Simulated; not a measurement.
**Au under changes of volume**

One of the cells (17.771 Å³/atom); the others are scaled copies at fixed shape and fractional positions:

```
CELL_PARAMETERS angstrom
2.90000 0.00000 0.00000
-1.45000 2.51147 0.00000
0.00000 0.00000 4.88000
ATOMIC_POSITIONS crystal
Au 0.66667 0.33333 0.25000
Au 0.33333 0.66667 0.75000
```

This isn't the form of Au at room conditions, which is fcc.

* Program: an electronic-structure code
* Functional: r2SCAN
* Potentials or basis: all-electron LAPW, scalar-relativistic
* Cutoff: 245 eV (chosen from the basis error)
* Basis error allowed: 0.001 eV/atom
* k mesh: 11 × 11 × 6
* Occupations: fermi-dirac, width 0.05 eV
* Spin: no spin polarisation

| volume (Å³/atom) | energy over the lowest point (meV/atom) | pressure (GPa) |
| --- | --- | --- |
| 16.705 | 22.35 | 9.0 |
| 17.060 | 6.97 | 5.0 |
| 17.416 | 0.00 | 1.4 |
| 17.771 | ? | ? |
| 18.127 | 7.12 | -4.3 |
| 18.482 | 19.40 | -6.7 |
| 18.837 | 36.50 | -8.7 |

Problem. What does the run at 17.771 Å³/atom give?

Solution. Energy over the lowest point 0.37 meV/atom; pressure -1.7 GPa.

Worked out: A Birch-Murnaghan fit of order 3 (a polynomial in V^(-2/3)) to the other rows has its minimum at 17.57 Å³/atom with B0 = V·E''(V) = 154 GPa and B' = 5.9 at fixed shape and positions, which overstates the stiffness. It gives 0.36 meV/atom at 17.771 Å³/atom, against the run's 0.37, and -dE/dV = -1.7 GPa, against -1.7.

Energies are extrapolated to zero smearing.

Run times: 7 timed runs behind this (r2SCAN single point; inputs of 2 atoms) needed 34 to 35 s of wall time each (median 34 s), on one thread of Arm Neoverse V2. Launch command: `dft run input.yaml --threads 1 --pin off --max-ram 3072MiB --backend cpu --events-out ev --progress --plain --runs-dir out`. The hosts were shared, and the program was a development build.
